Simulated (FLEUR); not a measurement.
# LaN (P4/nmm) in FLEUR: notebook

The runs below take LaN through equation of state, with PBEsol.

All numbers are computed with FLEUR MaX-R8.1 (later development tree); they aren't measurements. Logs are shortened: lines on timing, memory, paths and dates and some standing lists are left out, and cuts for length are marked.

### 1 The crystal as given

Symmetry: P4/nmm, No. 129, tetragonal system. Conventional cell: a = 4.458 Å, b = 4.458 Å, c = 3.756 Å, α = 90.00°, β = 90.00°, γ = 90.00°. La (site symmetry 4mm) has 4 N at 2.44 Å as nearest neighbours. N (site symmetry -4m2) is surrounded by 4 La at 2.44 Å.

The cell comes from a database or a generator and needn't be the stable form of this composition.

### 2 Equation of state, PBEsol, 17.55 Å³/atom (volume scaled by 0.94)

Contents of inp.xml:

```xml
<?xml version="1.0" encoding="UTF-8" standalone="no"?>
<fleurInput fleurInputVersion="0.39">
   <comment>
      LaN                                                                                                 
   </comment>
   <calculationSetup>
      <cutoffs Kmax="4.42" Gmax="13.7" GmaxXC="13.7" numbands="0"/>
      <scfLoop itmax="60" minDistance="0.00001" maxIterBroyd="15" imix="Anderson" alpha="0.05" precondParam="0.0" spinf="2.0" sdNocoIR="T"/>
      <coreElectrons ctail="T" frcor="F" kcrel="0" coretail_lmax="0"/>
      <xcFunctional name="PBEs" relativisticCorrections="F"/>
      <magnetism jspins="1"/>
      <soc l_soc="F" theta="0.0" phi="0.0" spav="F"/>
      <expertModes spex="0" secvar="F"/>
      <geometryOptimization l_f="F" forcealpha="1.0" forcemix="BFGS" epsdisp="0.0005" epsforce="0.0002"/>
      <ldaU l_linMix="F" mixParam="0.05" spinf="1.0"/>
   </calculationSetup>
   <cell>
      <bzIntegration valenceElectrons="32.0" mode="hist" fermiSmearingEnergy="0.00183747">
         <kPointListSelection listName="default-1"/>
         <!-- k-points included here -->
         <xi:include xmlns:xi="http://www.w3.org/2001/XInclude" href="kpts.xml"> </xi:include>
      </bzIntegration>
      <!-- symmetry operations included here -->
      <xi:include xmlns:xi="http://www.w3.org/2001/XInclude" href="sym.xml"> </xi:include>
      <bulkLattice scale="0.9795861087">
         <bravaisMatrix>
            <row-1>    8.4253155806372302     0.0000000000000000     0.0000000000000000</row-1>
            <row-2>    0.0000000000000000     8.4253155806372302     0.0000000000000000</row-2>
            <row-3>    0.0000000000000000     0.0000000000000000     7.0980173041451806</row-3>
         </bravaisMatrix>
      </bulkLattice>
   </cell>
   <atomSpecies>
      <species name="Lanthanum (La)" element="La" atomicNumber="57">
         <mtSphere radius="2.51" gridPoints="853" logIncrement="0.015"/>
         <atomicCutoffs lmax="10" lnonsphr="10"/>
         <electronConfig flipSpins="F">
            <coreConfig>(1s1/2) (2s1/2) (2p1/2) (2p3/2) (3s1/2) (3p1/2) (3p3/2) (4s1/2) (3d3/2) (3d5/2) (4p1/2) (4p3/2) (4d3/2) (4d5/2)</coreConfig>
            <valenceConfig>(5s1/2) (5p1/2) (5p3/2) (6s1/2) (5d3/2) (5d5/2)</valenceConfig>
            <stateOccupation state="(5d3/2)" spinUp="0.200000" spinDown="0.200000"/>
            <stateOccupation state="(5d5/2)" spinUp="0.300000" spinDown="0.300000"/>
         </electronConfig>
         <energyParameters s="6" p="5" d="5" f="4"/>
         <lo type="SCLO" l="0" n="5" eDeriv="0"/>
         <lo type="HELO" l="1" n="6" eDeriv="0"/>
         <lo type="HELO" l="1" n="6" eDeriv="1"/>
         <lo type="SCLO" l="2" n="5" eDeriv="2"/>
         <lo type="SCLO" l="3" n="4" eDeriv="2"/>
      </species>
      <species name="Nitrogen (N)" element="N" atomicNumber="7">
         <mtSphere radius="1.63" gridPoints="555" logIncrement="0.019"/>
         <atomicCutoffs lmax="8" lnonsphr="8"/>
         <electronConfig flipSpins="F">
            <coreConfig>(1s1/2)</coreConfig>
            <valenceConfig>(2s1/2) (2p1/2) (2p3/2)</valenceConfig>
            <stateOccupation state="(2p1/2)" spinUp="0.500000" spinDown="0.500000"/>
            <stateOccupation state="(2p3/2)" spinUp="1.000000" spinDown="1.000000"/>
         </electronConfig>
         <energyParameters s="2" p="2" d="3" f="4"/>
         <lo type="SCLO" l="0" n="2" eDeriv="2"/>
         <lo type="SCLO" l="1" n="2" eDeriv="2"/>
         <lo type="SCLO" l="2" n="3" eDeriv="2"/>
      </species>
   </atomSpecies>
   <atomGroups>
      <atomGroup species="Lanthanum (La)">
         <relPos label="                   1">-1.000/4.000 1.000/4.000 -.2614900000</relPos>
         <relPos label="                   2">1.000/4.000 -1.000/4.000 .2614900000</relPos>
         <force calculate="T" relaxXYZ="TTT"/>
      </atomGroup>
      <atomGroup species="Nitrogen (N)">
         <relPos label="                   3">-1.000/4.000 -1.000/4.000 .0000000000</relPos>
         <relPos label="                   4">1.000/4.000 1.000/4.000 .0000000000</relPos>
         <force calculate="T" relaxXYZ="TTT"/>
      </atomGroup>
   </atomGroups>
   <output dos="F" band="F" slice="F">
      <checks vchk="F" cdinf="F"/>
      <bandDOS minEnergy="-.5*Htr" maxEnergy="0.5*Htr" sigma="0.015" storeEVData="T"/>
      <vacuumDOS vacdos="F" integ="F" star="F" nstars="0" locx1="0.0" locy1="0.0" locx2="0.0" locy2="0.0" nstm="0" tworkf="0.0"/>
      <unfoldingBand unfoldBand="F" supercellX="1" supercellY="1" supercellZ="1"/>
      <plotting iplot="0" polar="F">
         <plot TwoD="T" vec1="  1.0  0.0  0.0" vec2="  0.0  1.0  0.0" vec3="  0.0  0.0  1.0" zero="  0.0  0.0  0.0" file="plot"/>
      </plotting>
      <chargeDensitySlicing numkpt="0" minEigenval="0.0" maxEigenval="0.0" nnne="0" pallst="F"/>
      <specialOutput eonly="F"/>
      <moessbauerParams electricFieldGradient="T" isomerShift="T" coreHyperfine="T" valenceHyperfine="T"/>
      <magneticCircularDichroism mcd="F" energyLo="-10.0" energyUp="0.0"/>
   </output>
  <!-- We include the file relax.xml here to enable relaxations (see documentation) -->
  <xi:include xmlns:xi="http://www.w3.org/2001/XInclude" href="relax.xml"> <xi:fallback/> </xi:include>
</fleurInput>
```

Potentials or basis: all-electron, FLAPW.

Launch:

```bash
$ inpgen -f crystal.txt -profile fastHighL
$ # inp.xml edited to the form shown
$ mpirun -n 4 fleur_MPI -pe_per_kpt 1
```

Output:

```text
Welcome to FLEUR        (www.flapw.de)
      MaX-Release 8.1          (www.max-centre.eu)

 ========== k-point set info ==========
 Selected k-point list: default-1
 k-point list type: mesh
 6 x 6 x 7
 Number of k points: 40

 ------------Calculation Setup---------------------------
 Number of MPI-tasks      :            4
 Number of PE/node        :            4
 Number of OMP-threads    :            1
 Using exactly            1  PE per kpt
 Using exactly            1  PE per kpt
 Using exactly            1  PE per kpt
 Using exactly            1  PE per kpt
 k-points in parallel     :            4
 pe's per k-point         :            1
 No of k-point loops      :           10
 Eigenvalue solver        :       lapack
 Number of basis functions:          840
 Approximate size of matrices (H+S) per k-point:         0.011 GB
 --------------------------------------------------------
 Iteration:     1   Distance:      22.63034912 me/bohr^3
 Iteration:     2   Distance:      18.31886679 me/bohr^3
 Iteration:     3   Distance:       6.68471971 me/bohr^3
 Iteration:     4   Distance:       6.71110432 me/bohr^3
 Iteration:     5   Distance:       2.95705217 me/bohr^3
 Iteration:     6   Distance:       1.07219644 me/bohr^3
 Iteration:     7   Distance:       0.41083276 me/bohr^3
 Iteration:     8   Distance:       0.36417776 me/bohr^3
 Iteration:     9   Distance:       0.05955290 me/bohr^3
 Iteration:    10   Distance:       0.03368743 me/bohr^3
 Iteration:    11   Distance:       0.00659103 me/bohr^3
 Iteration:    12   Distance:       0.00166099 me/bohr^3
 Iteration:    13   Distance:       0.00392296 me/bohr^3
 Iteration:    14   Distance:       0.00029684 me/bohr^3
 Iteration:    15   Distance:       0.00019380 me/bohr^3
 Iteration:    16   Distance:       0.00015175 me/bohr^3
 Iteration:    17   Distance:       0.00004791 me/bohr^3
 Iteration:    18   Distance:       0.00001045 me/bohr^3
 Iteration:    19   Distance:       0.00000257 me/bohr^3

 ********************************************************************
 Run finished successfully
 Stop message:
   all done
 ********************************************************************
```

It took 39 s on 4 MPI ranks of Intel Xeon Platinum 8488C (Sapphire Rapids), shared host.

Results:

```yaml
Free_energy: -465262.8459 eV
Band_gap_on_the_k_mesh: 1.61 eV, indirect (least direct gap 1.91 eV)
Valence_electrons_inside_the_program's_atomic_spheres: La 8.09; N 3.96 (radii La 2.51, N 1.63 bohr)
```

Caveat: spin-orbit coupling is left out, which moves the levels of the heavy elements; an odd mesh through Γ misses points on the zone boundary, where band edges often lie.

### 3 Equation of state, PBEsol, 17.92 Å³/atom (volume scaled by 0.96)

Edit inp.xml of step 2 so:

```diff
@@ -24,3 +24,3 @@
       <xi:include xmlns:xi="http://www.w3.org/2001/XInclude" href="sym.xml"> </xi:include>
-      <bulkLattice scale="0.9795861087">
+      <bulkLattice scale="0.9864848297">
          <bravaisMatrix>
```

Potentials or basis: all-electron, FLAPW.

Launch:

```bash
$ inpgen -f crystal.txt -profile fastHighL
$ # inp.xml edited to the form shown
$ mpirun -n 4 fleur_MPI -pe_per_kpt 1
```

Run time: 43 s. Hardware: 4 MPI ranks of Intel Xeon Platinum 8488C (Sapphire Rapids), shared host.

The run converged. Its results:

```yaml
Free_energy: -465262.8618 eV
Band_gap_on_the_k_mesh: 1.62 eV, indirect (least direct gap 1.91 eV)
Valence_electrons_inside_the_program's_atomic_spheres: La 8.07; N 3.95 (radii La 2.51, N 1.63 bohr)
```

Caveat: spin-orbit coupling is left out, which moves the levels of the heavy elements; an odd mesh through Γ misses points on the zone boundary, where band edges often lie.

### 4 Equation of state, PBEsol, 18.29 Å³/atom (volume scaled by 0.98)

Edit inp.xml of step 3 so:

```diff
@@ -24,3 +24,3 @@
       <xi:include xmlns:xi="http://www.w3.org/2001/XInclude" href="sym.xml"> </xi:include>
-      <bulkLattice scale="0.9864848297">
+      <bulkLattice scale="0.9932883884">
          <bravaisMatrix>
```

Launch:

```bash
$ inpgen -f crystal.txt -profile fastHighL
$ # inp.xml edited to the form shown
$ mpirun -n 4 fleur_MPI -pe_per_kpt 1
```

Wall time 43 s (4 MPI ranks of Intel Xeon Platinum 8488C (Sapphire Rapids), shared host).

It converged, with:

| Quantity | Value |
| --- | --- |
| Free energy | -465262.8541 eV |
| Band gap on the k mesh | 1.62 eV, indirect (least direct gap 1.90 eV) |
| Valence electrons inside the program's atomic spheres | La 8.05; N 3.93 (radii La 2.51, N 1.63 bohr) |

Caveat: spin-orbit coupling is left out, which moves the levels of the heavy elements; an odd mesh through Γ misses points on the zone boundary, where band edges often lie.

### 5 Equation of state, PBEsol, 18.67 Å³/atom

Edit inp.xml of step 4 so:

```diff
@@ -24,3 +24,3 @@
       <xi:include xmlns:xi="http://www.w3.org/2001/XInclude" href="sym.xml"> </xi:include>
-      <bulkLattice scale="0.9932883884">
+      <bulkLattice scale="1.0000000000">
          <bravaisMatrix>
```

Launch:

```bash
$ inpgen -f crystal.txt -profile fastHighL
$ # inp.xml edited to the form shown
$ mpirun -n 4 fleur_MPI -pe_per_kpt 1
```

Wall time 49 s (4 MPI ranks of Intel Xeon Platinum 8488C (Sapphire Rapids), shared host).

Results (log left out):

```yaml
Free_energy: -465262.8255 eV
Band_gap_on_the_k_mesh: 1.62 eV, indirect (least direct gap 1.90 eV)
Valence_electrons_inside_the_program's_atomic_spheres: La 8.03; N 3.92 (radii La 2.51, N 1.63 bohr)
```

Caveat: spin-orbit coupling is left out, which moves the levels of the heavy elements; an odd mesh through Γ misses points on the zone boundary, where band edges often lie.

### 6 Equation of state, PBEsol, 19.04 Å³/atom (volume scaled by 1.02)

Edit inp.xml of step 5 so:

```diff
@@ -24,3 +24,3 @@
       <xi:include xmlns:xi="http://www.w3.org/2001/XInclude" href="sym.xml"> </xi:include>
-      <bulkLattice scale="1.0000000000">
+      <bulkLattice scale="1.0066227096">
          <bravaisMatrix>
```

Potentials or basis: all-electron, FLAPW.

Launch:

```bash
$ inpgen -f crystal.txt -profile fastHighL
$ # inp.xml edited to the form shown
$ mpirun -n 4 fleur_MPI -pe_per_kpt 1
```

It took 49 s on 4 MPI ranks of Intel Xeon Platinum 8488C (Sapphire Rapids), shared host.

The run converged. Its results:

- Free energy: -465262.7782 eV
- Band gap on the k mesh: 1.59 eV, indirect (least direct gap 1.86 eV)
- Valence electrons inside the program's atomic spheres: La 8.01; N 3.91 (radii La 2.51, N 1.63 bohr)

Caveat: spin-orbit coupling is left out, which moves the levels of the heavy elements; an odd mesh through Γ misses points on the zone boundary, where band edges often lie.

### 7 Equation of state, PBEsol, 19.41 Å³/atom (volume scaled by 1.04)

Edit inp.xml of step 6 so:

```diff
@@ -24,3 +24,3 @@
       <xi:include xmlns:xi="http://www.w3.org/2001/XInclude" href="sym.xml"> </xi:include>
-      <bulkLattice scale="1.0066227096">
+      <bulkLattice scale="1.0131594038">
          <bravaisMatrix>
```

Launch:

```bash
$ inpgen -f crystal.txt -profile fastHighL
$ # inp.xml edited to the form shown
$ mpirun -n 4 fleur_MPI -pe_per_kpt 1
```

Run time: 50 s. Hardware: 4 MPI ranks of Intel Xeon Platinum 8488C (Sapphire Rapids), shared host.

The run converged. Its results:

| Item | Value |
| --- | --- |
| Free energy | -465262.7137 eV |
| Band gap on the k mesh | 1.52 eV, indirect (least direct gap 1.77 eV) |
| Valence electrons inside the program's atomic spheres | La 7.99; N 3.90 (radii La 2.51, N 1.63 bohr) |

Caveat: spin-orbit coupling is left out, which moves the levels of the heavy elements; an odd mesh through Γ misses points on the zone boundary, where band edges often lie.

### 8 Equation of state, PBEsol, 19.79 Å³/atom (volume scaled by 1.06)

Edit inp.xml of step 7 so:

```diff
@@ -24,3 +24,3 @@
       <xi:include xmlns:xi="http://www.w3.org/2001/XInclude" href="sym.xml"> </xi:include>
-      <bulkLattice scale="1.0131594038">
+      <bulkLattice scale="1.0196128224">
          <bravaisMatrix>
```

Launch:

```bash
$ inpgen -f crystal.txt -profile fastHighL
$ # inp.xml edited to the form shown
$ mpirun -n 4 fleur_MPI -pe_per_kpt 1
```

It took 53 s on 4 MPI ranks of Intel Xeon Platinum 8488C (Sapphire Rapids), shared host.

The run converged. Its results:

```
Free energy                                           : -465262.6343 eV
Band gap on the k mesh                                : 1.44 eV, indirect (least direct gap 1.69 eV)
Valence electrons inside the program's atomic spheres : La 7.97; N 3.88 (radii La 2.51, N 1.63 bohr)
```

Caveat: spin-orbit coupling is left out, which moves the levels of the heavy elements; an odd mesh through Γ misses points on the zone boundary, where band edges often lie.

### 9 Equation of state, PBEsol

Potentials or basis: all-electron, FLAPW.

No new run: the results of the series are fitted here.

Results:

```yaml
Equilibrium_volume: 17.98 Å³/atom
Bulk_modulus_at_fixed_shape_and_positions: 119 GPa
Pressure_derivative_of_the_bulk_modulus: 4.2
```

Energy against volume, from the lowest point:
| volume (Å³/atom) | energy (meV/atom) |
| --- | --- |
| 17.546 | 3.96 |
| 17.919 | 0.00 |
| 18.293 | 1.93 |
| 18.666 | 9.05 |
| 19.039 | 20.89 |
| 19.413 | 37.00 |
| 19.786 | 56.86 |

Caveat: the cell was scaled at fixed shape and fractional positions, which overstates the stiffness of a crystal with free parameters, most of all of layers and chains. Spin-orbit coupling is left out, which matters for the levels of La.
